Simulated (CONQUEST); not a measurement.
# Al under changes of volume

One of the cells (16.603 Å³/atom); the others are scaled copies at fixed shape and fractional positions:

```
Al
1.0
     2.86351    0.00000    0.00000
     0.00000    2.86351    0.00000
     0.00000    0.00000    4.04961
Al
2
Direct
  0.00000 0.00000 0.00000
  0.50000 0.50000 0.50000
```

| Property | Result |
| --- | --- |
| Program | CONQUEST 1.3 |
| Functional | PBE |
| Potentials or basis | PseudoDojo NC PBE, SZ, grid of 32 × 32 × 40 points |
| k mesh | 9 × 9 × 7 |
| Occupations | fermi-dirac, width 0.05 eV |
| Spin | no spin polarisation |

```tsv
volume (Å³/atom)	energy over the lowest point (meV/atom)	pressure (GPa)
15.607	187.45	22.0
15.939	?	?
16.271	106.81	17.0
16.603	73.65	14.7
16.935	44.84	12.8
17.267	20.37	10.7
17.599	0.00	8.9
```

Problem. What does the run at 15.939 Å³/atom give?

Solution. Energy over the lowest point 144.64 meV/atom; pressure 19.4 GPa.

Worked out: A Birch-Murnaghan fit of order 3 (a polynomial in V^(-2/3)) to the other rows has no minimum within the range. It gives 144.72 meV/atom at 15.939 Å³/atom, against the run's 144.64, and -dE/dV = 19.4 GPa, against 19.4.

Energies are extrapolated to zero smearing.

Caveats: the atomic basis is small; the basis of atomic orbitals isn't converged, which shifts pressures, moduli and gaps; the run breaks the cell's symmetry a little (some runs).

Time and hardware: 7 timed runs behind this (PBE equation of state) took 4.7 to 5.4 s of wall time each (median 5.1 s), on one thread of Intel Xeon 6975P-C (Granite Rapids). Launch command: `Conquest`. The hosts were shared with other jobs.
